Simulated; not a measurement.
**Ba3PbO: how settings move the results**

One table from this session's results is given with a row withheld; the runs are named, their logs left out.

Method: DFT PBE, scalar-relativistic, plane waves, PAW for the base; runs at other levels say so in their headings and inputs.

## The starting structure

The structure is cubic, space group Pm-3m (No. 221). Conventional cell: a = 5.459 Å, b = 5.459 Å, c = 5.459 Å, α = 90.00°, β = 90.00°, γ = 90.00°. Around Ba (site symmetry 4/mmm) lie 2 O at 2.73 Å. Pb (site symmetry m-3m) is surrounded by 12 Ba at 3.86 Å. O (site symmetry m-3m) is surrounded by 6 Ba at 2.73 Å.

Coordinates:

```cif
data_structure
_symmetry_space_group_name_H-M 'Pm-3m'
_symmetry_Int_Tables_number 221
_cell_length_a 5.4590
_cell_length_b 5.4590
_cell_length_c 5.4590
_cell_angle_alpha 90.000
_cell_angle_beta 90.000
_cell_angle_gamma 90.000
_cell_volume 162.68
loop_
_atom_site_label
_atom_site_type_symbol
_atom_site_symmetry_multiplicity
_atom_site_Wyckoff_symbol
_atom_site_fract_x
_atom_site_fract_y
_atom_site_fract_z
_atom_site_occupancy
Ba1 Ba 3 c 0.00000 0.50000 0.50000 1
Pb1 Pb 1 a 0.00000 0.00000 0.00000 1
O1 O 1 b 0.50000 0.50000 0.50000 1
```

The structure comes from the Crystallography Open Database; it is used as listed.

The first run:

Input file input.yaml:

```yaml
crystal:
  lattice:
    - [5.459, 0.0, 0.0]
    - [0.0, 5.459, 0.0]
    - [0.0, 0.0, 5.459]
  atoms:
    - { symbol: Ba, position: [0.0, 0.5, 0.5] }
    - { symbol: Ba, position: [0.5, 0.0, 0.5] }
    - { symbol: Ba, position: [0.5, 0.5, 0.0] }
    - { symbol: Pb, position: [0.0, 0.0, 0.0] }
    - { symbol: O, position: [0.5, 0.5, 0.5] }
basis:
  ecutwfc: 420
kpoints:
  mp_grid: { grid: [4, 4, 4] }
hamiltonian:
  xc: pbe
scf:
  occupations: { method: gaussian, width: 0.1 }
output:
  forces: true
  stress: true
  eigenvalues: true
```

Among the steps run: Quick check of gap, pressure and forces; The base run; Relaxing with functional LDA; Relaxation, functional: PBEsol; Relaxation, functional: PBE; Relaxing with functional r2SCAN.

One of the session's tables, all rows but one given; the rest of the session is left out.

It belongs to the step «What the functional of a full relaxation changes». 

| functional | a (Å) | volume (Å³/atom) |
| --- | --- | --- |
| LDA | 5.345 | 30.55 |
| PBEsol | ? | ? |
| PBE | 5.517 | 33.59 |
| r2SCAN | 5.490 | 33.09 |

Estimate the missing values for PBEsol.

**Answer.** a (Å): 5.415; volume (Å³/atom): 31.76. In the column «a (Å)» it lies between LDA (5.345) and r2SCAN (5.490).

To keep in mind: The reported cell holds thermal expansion and zero-point motion, which these runs lack, so a slightly small volume is expected.

Wall times with 5 atoms in the input, where recorded: PBE single point (2 runs), 3.7 to 9.6 s each; PBEsol cell relaxation, 38 s; PBE cell relaxation, 38 s; LDA cell relaxation, 62 s; r2SCAN cell relaxation, 70 s. They ran on one thread (processor not recorded). Each time covers all that its run computed. The program was a development build.
